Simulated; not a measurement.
This session for an SCF with error handling of KNaCl₂, space group R-3m with the Python package of the program (0.2.0) holds a mistake.

Run as a notebook:

**Cell 1**
```python
import dft as az

config = {
    "mesh": (4.5, 4, 4),
    "cutoff_ev": 510,
    "xc": "pbesol",
    "vdw": "d3bj",
    "filling": "fixed",
}
```

**Cell 2**
```python
lattice = az.Lattice.of(
    [2.08632, 1.204538, 6.949489],
    [-2.08632, 1.204538, 6.949489],
    [0.0, -2.409075, 6.949489],
)
sites = [
    ("K", [0.5, 0.5, 0.5]),
    ("Na", [0.0, 0.0, 0.0]),
    ("Cl", [0.740466, 0.740466, 0.740466]),
    ("Cl", [0.259534, 0.259534, 0.259534]),
]
cell = az.Crystal(lattice=lattice)
for symbol, position in sites:
    cell = cell.atom(symbol, position)
```

**Cell 3**
```python
len(cell.resolved().sites)
```
Output:
```text
4
```

**Cell 4**
```python
base = cell.calculation()
base = base.kpoints(*config["mesh"])
base = base.basis(config["cutoff_ev"])
base = base.functional(config["xc"], dispersion=config["vdw"])
base = base.occupations(config["filling"])
```
Output:
```text
Traceback (most recent call last):
  File "<cell 4>", line 2, in <module>
    base = base.kpoints(*config["mesh"])
  ...
dft.errors.InputError: .kpoints: mesh[0] is a whole number (an int, never a float), got 4.5
```

Why does it end like this?

The fault: a mesh division isn't a whole number. The correction:

```diff
--- before
+++ after
@@
 config = {
-    "mesh": (4.5, 4, 4),
+    "kmesh": (5, 5, 5),
     "cutoff_ev": 510,
@@
 base = cell.calculation()
-base = base.kpoints(*config["mesh"])
+base = base.kpoints(mesh=config["kmesh"])
 base = base.basis(config["cutoff_ev"])
```

Notebook, run cell by cell (the value of a cell's last expression is shown):

**Cell 1**
```python
import dft as az

config = {
    "kmesh": (5, 5, 5),
    "cutoff_ev": 510,
    "xc": "pbesol",
    "vdw": "d3bj",
    "filling": "fixed",
}
```

**Cell 2**
```python
lattice = az.Lattice.of(
    [2.08632, 1.204538, 6.949489],
    [-2.08632, 1.204538, 6.949489],
    [0.0, -2.409075, 6.949489],
)
sites = [
    ("K", [0.5, 0.5, 0.5]),
    ("Na", [0.0, 0.0, 0.0]),
    ("Cl", [0.740466, 0.740466, 0.740466]),
    ("Cl", [0.259534, 0.259534, 0.259534]),
]
cell = az.Crystal(lattice=lattice)
for symbol, position in sites:
    cell = cell.atom(symbol, position)
```

**Cell 3**
```python
len(cell.resolved().sites)
```
Output:
```text
4
```

**Cell 4**
```python
base = cell.calculation()
base = base.kpoints(mesh=config["kmesh"])
base = base.basis(config["cutoff_ev"])
base = base.functional(config["xc"], dispersion=config["vdw"])
base = base.occupations(config["filling"])
```

**Cell 5**
```python
token = az.CancelToken()
```

**Cell 6**
```python
def watch(event):
    if event["event"] == "scf_iter":
        row = event["data"]
        print(f"iteration {row['iter']:2d}  Harris-Foulkes {row['harris_foulkes_ev']:.5f} eV  residual {row['dr2_ev']:.2e} eV")
        if row["dr2_ev"] < 1e-4:
            token.cancel()
```

**Cell 7**
```python
try:
    base.session().plan().execute(on_event=watch, cancel=token)
    print("finished before the stop was seen")
except az.CancelledError:
    print("stopped by the token")
```
Output:
```text
iteration  1  Harris-Foulkes -5121.74104 eV  residual 1.62e-02 eV
iteration  2  Harris-Foulkes -5121.73480 eV  residual 2.00e-03 eV
iteration  3  Harris-Foulkes -5121.73444 eV  residual 1.08e-04 eV
iteration  4  Harris-Foulkes -5121.73449 eV  residual 1.67e-05 eV
stopped by the token
```

Reading the output:
- Absolute energies stand on the zero of these potentials, so only differences at equal settings mean something. A total without «per atom» is that of the cell as typed.
- Dispersion corrections can be off by several per cent in the lattices of metals, and by several GPa in the pressure at a fixed cell.
- The structure comes from a database of computed cells and needn't be a stable or known phase.
- Hardware and time: 1.8 s on 1 thread of Arm Neoverse V2, with other jobs on the host, peak memory 0.39 GiB.

(Lines on the test bed's own set-up are left out of the output.)
